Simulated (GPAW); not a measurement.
Runs of GPAW 26.7.0 on BeSe. It takes space group F-43m (No. 216, cubic). The conventional cell has a = 5.070 Å, b = 5.070 Å, c = 5.070 Å, α = 90.00°, β = 90.00°, γ = 90.00°. Se (site symmetry -43m) is surrounded by 4 Be at 2.20 Å. Be (site symmetry -43m) is surrounded by 4 Se at 2.20 Å. 

| task | level | potentials or basis | cell | k mesh | cutoff (eV) | smearing | response ecut | response k mesh | response bands | kernels | coarser k mesh | gap on the mesh (eV) | pressure (GPa) | relaxed volume (Å³/atom) |
| --- | --- | --- | --- | --- | --- | --- | --- | --- | --- | --- | --- | --- | --- | --- |
| dielectric tensor | PBEsol | PAW data sets generated in the run's folder for this functional, pw | as given | 7 × 7 × 7 | 650 | fermi-dirac 0.001 eV | 80 eV | 23 × 23 × 23 | 24 | ["RPA"] | 23 × 23 × 23 | (a) | - | - |
| relaxation of cell and atoms | revPBE+D3(op) | the program's PAW data sets (release 1.2.1) made for this functional, pw | relaxed | 9 × 9 × 9 | 800 | fermi-dirac 0.05 eV | - | - | - | - | - | 2.71 | 0.0 | 16.50 |
| relaxation of cell and atoms | revPBE+D3(BJ)+ATM | the program's PAW data sets (release 1.2.1) made for this functional, pw | relaxed | 9 × 9 × 9 | 800 | fermi-dirac 0.05 eV | - | - | - | - | - | 2.71 | 0.0 | 16.51 |
| dielectric tensor | LDA | the program's PAW data sets (release 1.2.1) made for this functional, pw | as given | 7 × 7 × 7 | 650 | fermi-dirac 0.001 eV | 80 eV | 23 × 23 × 23 | 24 | ["RPA"] | 23 × 23 × 23 | 2.52 | - | - |
| relaxation of cell and atoms | revPBE+D3 | the program's PAW data sets (release 1.2.1) made for this functional, pw | relaxed | 9 × 9 × 9 | 800 | fermi-dirac 0.05 eV | - | - | - | - | - | 2.77 | 0.1 | 16.98 |
| dielectric tensor | AM05 | PAW data sets generated in the run's folder for this functional, pw | as given | 7 × 7 × 7 | 650 | fermi-dirac 0.001 eV | 80 eV | 23 × 23 × 23 | 24 | ["RPA"] | 23 × 23 × 23 | 2.59 | - | - |
| relaxation of cell and atoms | revPBE+D3(BJ) | the program's PAW data sets (release 1.2.1) made for this functional, pw | relaxed | 9 × 9 × 9 | 800 | fermi-dirac 0.05 eV | - | - | - | - | - | 2.70 | 0.0 | 16.43 |
| relaxation of cell and atoms | revPBE+D4 | the program's PAW data sets (release 1.2.1) made for this functional, pw | relaxed | 9 × 9 × 9 | 800 | fermi-dirac 0.05 eV | - | - | - | - | - | 2.74 | 0.0 | 16.71 |
| relaxation of cell and atoms | revPBE | the program's PAW data sets (release 1.2.1) made for this functional, pw | relaxed | 9 × 9 × 9 | 800 | fermi-dirac 0.05 eV | - | - | - | - | - | 2.88 | 0.0 | (b) |

Alike in all rows: no spin polarisation.

Question: Fill in the values left out.

Answer: (a) 2.53; (b) 17.82.

Caveats: an odd mesh through Γ misses points on the zone boundary, where band edges often lie; the real-space grid changes only in steps as the cell moves (some runs); the long-wavelength limit can be off by a per cent or two (some runs).

A k mesh can miss the band edges, and the runs leave out spin-orbit coupling on Se.

Runs at the PBE level aren't shown here.

Time and hardware: 9 timed runs behind this (inputs of 2 atoms) needed 25 s to 1.7 min of wall time each (median 35 s), on one thread of AMD EPYC 9B45 (Zen 5) or Arm Neoverse V2. Among them: revPBE+D3(BJ) cell relaxation, 25 s; revPBE+D3 cell relaxation, 27 s; revPBE cell relaxation, 35 s; revPBE+D4 cell relaxation, 53 s. The times give a sense of scale, and aren't a controlled comparison. The hosts were shared with other jobs, which can slow a run.
